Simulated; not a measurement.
Wanted: the native input for a run.

```yaml
Task: single point
Functional: PBE
Potentials_or_basis: built-in PAW
Cutoff: 350 eV
Density_cutoff: 1400 eV
k_mesh: 7 × 7 × 4
Occupations: fermi-dirac, width 0.05 eV
Spin: no spin polarisation
```

Crystal: ZrO2.

```
CELL_PARAMETERS angstrom
6.63501 -1.99278 0.00000
6.63501 1.99278 0.00000
-2.07637 0.00000 6.74435
ATOMIC_POSITIONS crystal
Zr 0.89898 0.89898 0.78825
Zr 0.80723 0.80723 0.21205
Zr 0.19277 0.19277 0.78795
Zr 0.10102 0.10102 0.21175
O 0.94100 0.94100 0.12189
O 0.35592 0.35592 0.79075
O 0.87017 0.87017 0.49545
O 0.73976 0.73976 0.85403
O 0.26024 0.26024 0.14597
O 0.12983 0.12983 0.50455
O 0.64408 0.64408 0.20925
O 0.05900 0.05900 0.87811
```

The cell comes from a database or a generator and needn't be the stable form of this composition.

The input as run:

input.yaml

```yaml
crystal:
  lattice:
    - [6.6350096902, -1.9927788869, 0.0]
    - [6.6350096902, 1.9927788869, 0.0]
    - [-2.0763673399, 0.0, 6.7443524632]
  atoms:
    - { symbol: Zr, position: [0.89897747, 0.89897747, 0.78825002] }
    - { symbol: Zr, position: [0.80723488, 0.80723488, 0.21204798] }
    - { symbol: Zr, position: [0.19276512, 0.19276512, 0.78795202] }
    - { symbol: Zr, position: [0.10102253, 0.10102253, 0.21174998] }
    - { symbol: O, position: [0.94100373, 0.94100373, 0.12188958] }
    - { symbol: O, position: [0.35592178, 0.35592178, 0.79074856] }
    - { symbol: O, position: [0.8701711, 0.8701711, 0.49545385] }
    - { symbol: O, position: [0.73976128, 0.73976128, 0.85403221] }
    - { symbol: O, position: [0.26023872, 0.26023872, 0.14596779] }
    - { symbol: O, position: [0.1298289, 0.1298289, 0.50454615] }
    - { symbol: O, position: [0.64407822, 0.64407822, 0.20925144] }
    - { symbol: O, position: [0.05899627, 0.05899627, 0.87811042] }
hamiltonian:
  xc: pbe
  pseudopotentials: { kind: paw }
kpoints:
  mp_grid: { grid: [7, 7, 4] }
scf:
  occupations: { method: fermi_dirac, width: 0.05 }
basis:
  ecutwfc: "350 eV"
output:
  forces: true
  stress: true
  eigenvalues: true
```

Potentials or basis: built-in PAW.

Launch:

```console
$ dft run input.yaml --threads 4 --pin off --max-ram 11264MiB --backend cpu --events-out ev --progress --plain --runs-dir out
```

Results of the run:

| Property | Result |
| --- | --- |
| Pressure | 2.6 GPa |
| Largest force | 0.097 eV/Å |
| Band gap on the k mesh | 4.43 eV, indirect (least direct gap 4.64 eV) |

Caveat: odd divisions of the mesh miss points on the zone boundary, where band edges often lie, so the gap on the mesh can be too wide; the pressure holds a Pulay correction of +5.7 GPa for the finite cutoff; the cutoff lies under the one recommended for these potentials.

Wall time 5.8 s on 4 threads of Arm Neoverse V2, on a shared host, peak memory 0.76 GiB.
